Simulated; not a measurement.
# Structure relaxation of Be2Re

These are results of DFT PBE, scalar-relativistic, plane waves, PAW, not measurements. Cutoff 420 eV, Γ-centred k mesh, Gaussian smearing, no spin polarisation in the final step.

A relaxed cell is given with its space group left out.

```
CELL_PARAMETERS angstrom
4.37365 0.00000 0.00000
-2.18683 3.78770 0.00000
0.00000 0.00000 7.13512
ATOMIC_POSITIONS crystal
Be 0.00000 0.00000 0.00000
Be 0.00000 0.00000 0.50000
Be 0.83108 0.66216 0.25000
Be 0.16892 0.83108 0.75000
Be 0.66216 0.83108 0.75000
Be 0.33784 0.16892 0.25000
Be 0.83108 0.16892 0.25000
Be 0.16892 0.33784 0.75000
Re 0.33333 0.66667 0.06204
Re 0.66667 0.33333 0.56204
Re 0.66667 0.33333 0.93796
Re 0.33333 0.66667 0.43796
```

The zero of energy is the elements' standard structures at the same level; no fitted shifts are applied.

Problem. What space group does it have?

Solution. P6_3/mmc (No. 194). Conventional cell: a = 4.374 Å, c = 7.135 Å. Be on Wyckoff site a (2 atoms of the primitive cell) has 6 Be at 2.20 Å and 6 Re at 2.56 Å; Be on Wyckoff site h (6 atoms of the primitive cell) has 6 Be at 2.16–2.22 Å and 6 Re at 2.55–2.57 Å; Re is coordinated by 12 Be at 2.55–2.57 Å and 4 Re at 2.68 Å.

Problem. How far does it lie from the elements in energy?

Solution. -0.37 eV/atom.

Problem. Is it a metal?

Solution. Yes, bands cross the Fermi level on the 12×12×6 mesh.

The final run used a 12×12×6 mesh on its 12-atom cell and 0.10 eV smearing. For metals, differences of a few meV/atom aren't resolved. Spin–orbit coupling is left out.

Cost: 2 runs of about 2.1 core-minutes in all, on Arm Neoverse V1 (shared hosts).